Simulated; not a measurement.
SiO2 (started from an entry of an open crystallographic database), relaxed with r2SCAN. The symmetry is I2_12_12_1 (No. 24, orthorhombic); conventional cell a = 4.188 Å, b = 4.546 Å, c = 15.412 Å, 12.23 Å³ an atom. Si has 4 O at 1.62–1.64 Å; Si has 4 O at 1.63–1.65 Å; O has 2 Si at 1.63–1.64 Å; O has 2 Si at 1.62 Å; O has 2 Si at 1.65 Å.

3 runs of the program on this cell differ in the functional (and in the settings that go with it). Levels are in eV from each run's valence top; v1 is the last filled band, c1 the first empty one.

Run A, mean stress +0.1 GPa (compression positive):
```
point     v4     v3     v2     v1     c1     c2
    Γ  -0.42  -0.22  -0.17  -0.06   7.35   9.75
    X  -0.44  -0.23  -0.17  -0.01   8.19   9.01
   F₂  -0.46  -0.39  -0.07  -0.06  10.09  10.24
```

Run B, mean stress 0.0 GPa (compression positive):
```
point     v4     v3     v2     v1     c1     c2
    Γ  -0.42  -0.22  -0.17  -0.06   8.12  10.53
    X  -0.44  -0.23  -0.17  -0.01   8.97   9.78
   F₂  -0.46  -0.39  -0.07  -0.06  10.87  11.03
```

Run C, mean stress 0.0 GPa (compression positive):
```
point     v4     v3     v2     v1    c1    c2
    Γ  -0.40  -0.22  -0.15  -0.06  6.19  8.60
    X  -0.42  -0.21  -0.17  -0.02  7.02  7.81
   F₂  -0.45  -0.37  -0.06  -0.06  8.91  9.04
```

Q: Match the runs to r2SCAN, HSE06, PBE0.

A: A is HSE06, B is PBE0, C is r2SCAN. In order of the gap: r2SCAN 6.19, HSE06 7.35, PBE0 8.12 eV.

The values are computed, spin-unpolarised, and not measurements.

The program warns that its thresholds are loose for a hybrid's stress.

Wall times with 12 atoms in the input: r2SCAN single point, 58 s; PBE band structure, 94 s; r2SCAN relaxation, 2.4 min; PBE relaxation, 3.2 min; PBE0 single point, 3.7 min; HSE06 single point, 4.2 min. They ran on one NVIDIA H100 GPU, with 2 threads of AMD EPYC 7R13 (Zen 3). The times give a sense of scale, and aren't a controlled comparison. The hosts were shared with other jobs. The program was a development build.
